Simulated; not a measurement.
# Mg: a faulty run and its cure

Intended: Mg, PBE, plane waves and PAW. The input:

```yaml
crystal:
  lattice:
    - [-1.83599163, 1.83599163, 1.67940402]
    - [1.83599163, -1.83599163, 1.67940402]
    - [1.83599163, 1.83599163, -1.67940402]
  atoms:
    - { symbol: Mg, position: [0.0, 0.0, 0.0] }
basis:
  ecutwfc: 420
kpoints:
  mp_grid: { grid: [16, 16, 16] }
hamiltonian:
  xc: pbe
scf:
  occupations: { method: fixed }
output:
  forces: true
  stress: true
  eigenvalues: true
```

The program printed (HF is the Harris–Foulkes energy, dr2 the density residual in eV):

```text
Pseudopotential: Mg, paw, valence charge 10, recommended cutoff 420 eV (normal)
Crystal: 1 atom, lattice volume = 22.644 Å³
Basis set: ecut = 420 eV, 433 PW (Γ), exchange–correlation on 48×48×48 points (8 copies of the dense FFT grid, shifted against one another)
Bands: 9, of which v1, the nominal top of the filled ones, is band 5 counted from 1 (4 counted from 0)
Symmetry: 16 space group operations
Space group: I4/mmm (ITA 139), of the structure as read, at distance tolerance 2.8e-5 Å
k-points: 349 of 4096
Initial density: superposition of atomic densities, corrected by the library's trained network
SCF iter   1: HF=-1923.624087 eV  Δρ=9.55e-4  dr2=2.35e-4
SCF iter   2: HF=-1923.624244 eV  Δρ=5.17e-4  dr2=7.07e-5
SCF iter   3: HF=-1923.624259 eV  Δρ=1.57e-4  dr2=2.61e-6
SCF iter   4: HF=-1923.624257 eV  Δρ=4.83e-5  dr2=3.18e-7
SCF iter   5: F=-1923.624256 eV  HF=-1923.624256 eV  Δρ=5.30e-6  dr2=4.84e-9
SCF iter   6: F=-1923.624256 eV  HF=-1923.624256 eV  Δρ=1.27e-7  dr2=1.64e-12
WARN: a fill by count may have filled part of one level: at k-index 348 the highest filled band, 9.002312 eV, and the lowest empty band, 9.002312 eV, stand 5.329e-15 eV apart, within the solve's uncertainty, 3.162e-4 eV. If they are one level, whatever splits it, however little, can move the result …
SCF 1 converged in 6 iterations: F = -1923.624256 eV  dr2 = 1.64e-12
SCF converged after 6 iterations
Free energy (F): -1923.624256 eV
E sigma→0 (E₀):  -1923.624256 eV
Fermi energy:    9.002312 eV
--- Forces (eV/Å), atoms counted from 1 ---
  atom   1  Mg     0.00000000     0.00000000    -0.00000000
--- Stress (GPa, compression-positive) ---
       -0.289540       0.000000       0.000000
        0.000000      -0.289540      -0.000000
        0.000000       0.000000       1.472276
  P = ⅓ Tr σ = 0.2977 GPa (2.977 kbar)
```

Task: The run converged, but its numbers aren't those of the intended crystal and state. Why?

Result: The fault is fixed occupations on a metal. Bands cross the Fermi level, so no fixed count of filled bands holds at every k-point. The cure is a smearing.

Fix:

```diff
 scf:
-  occupations: { method: fixed }
+  occupations: { method: gaussian, width: 0.1 }
```

Result of the mended run: no gap, a pressure of 0.56 GPa. The faulty run's energy lay 149 meV per atom higher. The faulty run also carried warnings: band overlap at count; metallic iterate.

This form isn't the element's structure at ambient conditions.

Timing: two timed runs behind this (PBE single point) needed 2 s of wall time each, on 2 threads (processor not recorded). The program was a development build.
